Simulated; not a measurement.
# Iridium, fcc under r²SCAN: structure, energy and stiffness

What does r²SCAN give for iridium in the fcc structure? We relax it, solve it on a dense k-mesh, switch on spin-orbit coupling, then scale the cell to 7 volumes from 88 to 112 % of the relaxed one and try a fit of the equation of state. The k-meshes are 14×14×14 for the relaxation; 23×23×23 for the dense run; 14×14×14 for spin-orbit coupling; 23×23×23 for the volumes. It starts from a deposited cell (COD).

Program: an electronic-structure code. Level of theory: DFT r2SCAN, plane waves (500 eV) with PAW, scalar-relativistic; PAW files made under PBE, frozen cores solved again for the functional. These are calculated values, not measurements.

### Step 1. Starting point

It takes space group Fm-3m (No. 225, cubic). Conventional cell: a = 3.839 Å, b = 3.839 Å, c = 3.839 Å, α = 90.00°, β = 90.00°, γ = 90.00°. Ir (site symmetry m-3m) is surrounded by 12 Ir at 2.71 Å.

As a file:

```cif
data_structure
_symmetry_space_group_name_H-M 'Fm-3m'
_symmetry_Int_Tables_number 225
_cell_length_a 3.8394
_cell_length_b 3.8394
_cell_length_c 3.8394
_cell_angle_alpha 90.000
_cell_angle_beta 90.000
_cell_angle_gamma 90.000
_cell_volume 56.60
loop_
_atom_site_label
_atom_site_type_symbol
_atom_site_symmetry_multiplicity
_atom_site_Wyckoff_symbol
_atom_site_fract_x
_atom_site_fract_y
_atom_site_fract_z
_atom_site_occupancy
Ir1 Ir 4 a 0.00000 0.00000 0.00000 1
```

### Step 2. Geometry optimisation

Input file input.yaml:

```yaml
crystal:
  lattice:
    - [0.0, 1.9197, 1.9197]
    - [1.9197, 0.0, 1.9197]
    - [1.9197, 1.9197, 0.0]
  atoms:
    - { symbol: Ir, position: [0.0, 0.0, 0.0] }
hamiltonian:
  xc: r2scan
  pseudopotentials:
    kind: paw
    paw:
      Ir: "pseudopotentials/Ir.paw"
basis:
  ecutwfc: 500
  fft_grid_basis: typed
kpoints:
  mp_grid: { grid: [14, 14, 14], shift: [0, 0, 0] }
magnetization:
  spin_polarized: false
scf:
  occupations: { method: fermi_dirac, width: 0.1 }
relax:
  max_steps: 60
  f_tol: 0.01
  cell: {}
```

Further steps of the session: Dense single point; A two-component run at the same geometry; Volume × 0.88; Volume × 0.92; Volume × 0.96; Volume × 1.0; Volume × 1.04; Volume × 1.08; Volume × 1.12.

Before running it: what results should come out? Wanted: space group; conventional cell; volume; shortest distance; gap on the mesh; V₀, B₀, B₀′.

The runs gave:

| quantity | value |
| --- | --- |
| space group (spins left aside) | Fm-3m (No. 225) |
| conventional cell | a = 3.846 Å |
| volume | 14.219 Å³/atom |
| shortest distance | 2.719 Å |
| against the deposited volume | +0.5 % (14.149 Å³/atom) |
| gap on the mesh | none (levels filled in part) |
| V₀, B₀, B₀′ | 14.198 Å³/atom, 378 GPa, 5.0 |

What this shows: Against experiment, r²SCAN misses the volume by +0.5 %. Zero-point motion and any thermal expansion in the deposited cell, which the calculation lacks, would widen the miss. No gap shows: it is a metal or semimetal at this level. The total energy of the spin-orbit run lies +24.8 eV/atom from the scalar one, but the two kinds of run don't share a zero of energy: only differences within one kind count. B₀ comes out at 378 GPa, among the stiffest elements.

**Sources of the measured values.**

Iridium (fcc metal, Fm-3m): electronic spectra and dielectric response

Iridium is a face-centred cubic metal held together largely by a broad, partly filled 5d band that crosses the Fermi level, so its low-energy optical response joins free-carrier and interband parts. Reflectivity of a sputtered polycrystalline film on oxidised silicon at room temperature, analysed by Kramers–Kronig transformation and Drude–Lorentz fitting, gives a bound-charge dielectric constant at zero frequency of 48 ± 10 [3]. This excludes the Drude term and corresponds to the interband part of a calculated response. Because the crystal is cubic, the film gives the same optical information as a single crystal [3]. The interband absorption peaks include those at 1.0, 1.9, 3.1 and 4.2 eV; they are assigned to transitions from occupied to empty 5d bands with the help of a calculated density of states [3].

Valence-band photoemission on iridium powder places the d-band centre at −3.99 eV relative to the Fermi level [4]. The spectrum samples occupied states only, so a centre taken over the whole d band would lie higher.

The empty 5d states appear at the L₃ edge. The fitted white-line maximum of a powder at room temperature is at 11218.1 ± 0.1 eV [1], while the first derivative for a metal foil gives a threshold of 11215.8 eV [2]. The two mark different points of the edge and need not coincide.

For the metallic component of the 4f₇/₂ and 4f₅/₂ core levels, photoemission gives about 61.0 and 64.0 eV in an anodised Ir(Ni) film on glassy carbon [5], and 60.8 and 63.8 eV in a partly oxidised film grown by atomic layer deposition on NiO/Ni/ZrO₂/n-Si [6]. The spin-orbit splitting is 3.0 eV in both.

Sources

[1] "Spin-Orbit Coupling in Iridium-Based 5d Compounds Probed by X-ray Absorption Spectroscopy" (2012, arXiv:1205.6540)
[2] "Iridium Single Atoms to Nanoparticles: Nurturing the Local Synergy with Cobalt‐Oxide Supported Palladium Nanoparticles for Oxygen Reduction Reaction" (2024, doi:10.1002/advs.202404076)
[3] "Dielectric constants of Ir, Ru, Pt, and IrO2: Contributions from bound charges" (2006, arXiv:cond-mat/0607027)
[4] "Sub-10-nm-sized Au@AuxIr1−x metal-core/alloy-shell nanoparticles as highly durable catalysts for acidic water splitting" (2024, doi:10.1093/nsr/nwae056)
[5] "Oxygen Evolution Reaction at IrO2/Ir(Ni) Film Electrodes Prepared by Galvanic Replacement and Anodization: Effect of Precursor Ni Film Thickness" (2019, doi:10.3390/molecules24112095)
[6] "Atomically dispersed iridium catalysts on silicon photoanode for efficient photoelectrochemical water splitting" (2023, doi:10.1038/s41467-023-36335-0)

Time and hardware: 10 timed runs behind this took 7 to 18 s of wall time each (median 11 s), on one thread (processor not recorded). Among them: r2SCAN equation of state (7 runs), 7 to 15 s each; r2SCAN relaxation, 14 s. Each time covers all that its run computed. The program was a development build.
